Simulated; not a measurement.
**NiPt: the effect of functional**

Crystal: NiPt.

```
CELL_PARAMETERS angstrom
2.72789 0.00000 0.00000
0.00000 2.72789 0.00000
0.00000 0.00000 3.60202
ATOMIC_POSITIONS crystal
Pt 0.00000 0.00000 0.00000
Ni 0.50000 0.50000 0.50000
```

The cell comes from a database or a generator and needn't be the stable form of this composition.

The cell isn't the ideal one: volume scaled by 1.02.

Alike in all runs:

- Program: an electronic-structure code
- Task: single point
- Potentials or basis: all-electron LAPW, scalar-relativistic
- Cutoff: 287 eV (chosen from the basis error)
- Basis error allowed: 0.001 eV/atom
- k mesh: 10 × 10 × 8
- Occupations: fermi-dirac, width 0.05 eV
- Spin: collinear spin, ferromagnetic start
- Starting moments: [0.0, 1.0] μB

```csv
functional,pressure (GPa),moment (μB)
LDA,-15.8,1.04
PBEsol,?,?
r2SCAN,-4.3,1.39
```

Q: What does the run with functional PBEsol give?

A: Pressure -9.6 GPa; moment 1.12 μB.

Wall time of the runs with 2 atoms in the input: LDA single point, 65 s; PBEsol single point, 66 s; r2SCAN single point, 5.3 min. They ran on 2 threads of Arm Neoverse V1. This isn't a like-for-like benchmark. The hosts were shared, so the times are rough. The program was a development build.
